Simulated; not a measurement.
# YRh: further runs on the relaxed cell

One table from this session's results is given with a row withheld; the runs are named, their logs left out.

Method: DFT PBE, scalar-relativistic, plane waves, PAW.

**Starting point**

It takes space group Pm-3m (No. 221, cubic). Conventional cell: a = 3.434 Å, b = 3.434 Å, c = 3.434 Å, α = 90.00°, β = 90.00°, γ = 90.00°. Around Y (site symmetry m-3m) lie 8 Rh at 2.97 Å. Rh (site symmetry m-3m) is surrounded by 8 Y at 2.97 Å.

Coordinates:

```xyz
2
Lattice="3.4339 0.0000 0.0000 0.0000 3.4339 0.0000 0.0000 0.0000 3.4339" Properties=species:S:1:pos:R:3 pbc="T T T"
Y     1.7170    1.7170    1.7170
Rh    0.0000    0.0000    0.0000
```

This cell was relaxed beforehand with the same method: volume 20.25 Å³/atom, gap on the mesh none (metal).

The first run:

input.yaml reads:

```yaml
crystal:
  lattice:
    - [3.4339369839, 0.0, 0.0]
    - [0.0, 3.4339369839, 0.0]
    - [0.0, 0.0, 3.4339369839]
  atoms:
    - { symbol: "Y", position: [0.5, 0.5, 0.5] }
    - { symbol: Rh, position: [0.0, 0.0, 0.0] }
basis:
  ecutwfc: 420
kpoints:
  mp_grid: { grid: [12, 12, 12] }
  band_path:
    path:
      - [[0.0, 0.0, 0.0], [0.0, 0.5, 0.0], [0.5, 0.5, 0.0], [0.0, 0.0, 0.0], [0.5, 0.5, 0.5], [0.0, 0.5, 0.0]]
      - [[0.5, 0.5, 0.5], [0.5, 0.5, 0.0]]
    npoints: 14
hamiltonian:
  xc: pbe
scf:
  occupations: { method: gaussian, width: 0.1 }
  n_extra_bands: 6
output:
  forces: true
  stress: true
  eigenvalues: true
  populations: true
  dos: { projected: true, de: 0.02, nscf_kmesh: { grid: [18, 18, 18] } }
  bader: true
  write_density: true
  write_potential: true
  elf: true
  volumetric_format: npy
```

The run is started by

```bash
> dft run input.yaml --threads 1 --pin off --max-ram 2560MiB --backend cpu --events-out ev --progress --plain --runs-dir out
```

Among the steps run: Static run: bands, density of states and charges; The cell under PBEsol; Relaxing with LDA; Relaxing with PBE+D3(BJ).

One of the session's tables, all rows but one given; the rest of the session is left out.

It belongs to the step «One structure, several functionals». 

| functional | a (Å) | b (Å) | c (Å) | volume (Å³/atom) |
| --- | --- | --- | --- | --- |
| PBE | 3.434 | 3.434 | 3.434 | 20.25 |
| PBEsol | 3.383 | 3.383 | 3.383 | 19.36 |
| LDA | 3.351 | 3.351 | 3.351 | 18.82 |
| PBE+D3(BJ) | ? | ? | ? | ? |

Estimate the missing values for PBE+D3(BJ).

**Answer.** a (Å): 3.391; b (Å): 3.391; c (Å): 3.391; volume (Å³/atom): 19.50. In the column «a (Å)» it lies between PBEsol (3.383) and PBE (3.434).

Wall times with 2 atoms in the input, where recorded: PBE cell relaxation, 14 s; PBE single point, 14 s; PBE+D3(BJ) cell relaxation, 18 s; PBEsol cell relaxation, 18 s; LDA cell relaxation, 21 s; PBE single point with spin-orbit coupling, 44 s. They ran on one thread of Intel Xeon Platinum 8375C (Ice Lake), where recorded. This isn't a like-for-like benchmark. Some hosts were shared, and the program was a development build.
